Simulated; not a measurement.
## Ba₂ZnSb₂: the relaxed cell by functional

The starting cell is an entry of the Crystallography Open Database, a measured cell (2010, 200 K):

```xyz
10
Lattice="-3.5960 7.0665 3.4798 3.5960 -7.0665 3.4798 3.5960 7.0665 -3.4798" Properties=species:S:1:pos:R:3 pbc="T T T"
Ba    2.1415    5.1262    0.0000
Ba    1.4544    1.9403    3.4798
Ba   -2.1415    5.1262    3.4798
Ba    5.7375    1.9403    0.0000
Zn    3.5960    0.0000    1.7399
Zn    0.0000    7.0665    1.7399
Sb    2.1098    1.5689    0.0000
Sb    1.4861    5.4976    3.4798
Sb    1.4861    8.6354    0.0000
Sb    2.1098   -1.5689    3.4798
```

Atoms and cell were relaxed at zero pressure with plane-wave PAW DFT (one set of PAW datasets, made under PBE, for all functionals; 420 eV, r2SCAN 500 eV; 4×4×4 Γ-centred mesh, fermi-dirac occupations of width 0.020 eV; no spin polarisation, no spin-orbit coupling, no dispersion correction), keeping the symmetry (Ibam, No. 72).

Task: How do the functionals compare with each other and with the entry?

Result: The relaxed conventional cells:

| functional | a (Å) | b (Å) | c (Å) | volume (Å³/atom) | formation energy (eV/atom) |
| --- | --- | --- | --- | --- | --- |
| LDA | 7.047 | 13.887 | 6.826 | 33.40 | -0.914 |
| PBEsol | 7.134 | 14.031 | 6.904 | 34.55 | -0.895 |
| PBE | 7.261 | 14.274 | 7.038 | 36.48 | -0.898 |
| r2SCAN | 7.247 | 14.251 | 7.013 | 36.21 | -1.082 |
| the entry | 7.192 | 14.133 | 6.960 | 35.37 | – |

LDA gives the smallest volume and PBE the largest, 9.2 % more, the usual order, since LDA overbinds and PBE's gradient terms loosen the lattice. Against the entry's volume: LDA -5.6 %, PBEsol -2.3 %, PBE +3.1 %, r2SCAN +2.4 %; PBEsol and r2SCAN come about as near. The formation energies span 0.19 eV an atom, lowest under r2SCAN.

Caveats: each relaxation keeps the start's symmetry, so a distorted cell may lie lower; computed cells are at 0 K with fixed nuclei, while the entry holds thermal expansion, often some tenths of a per cent in volume and more in soft crystals; formation energies are at zero smearing against the elements' usual phases under the same functional, gases as free molecules, uncorrected.

Time and hardware: 5 timed runs behind this (inputs of 10 atoms) took 13 to 47 s of wall time each (median 16 s), on 4 threads of AMD EPYC 9R45 (Zen 5). Launch command: `dft run input.yaml --threads 4 --pin off --max-ram 10240MiB --backend cpu --events-out ev --progress --plain --runs-dir out`. The hosts were shared with other jobs. The program was a development build.
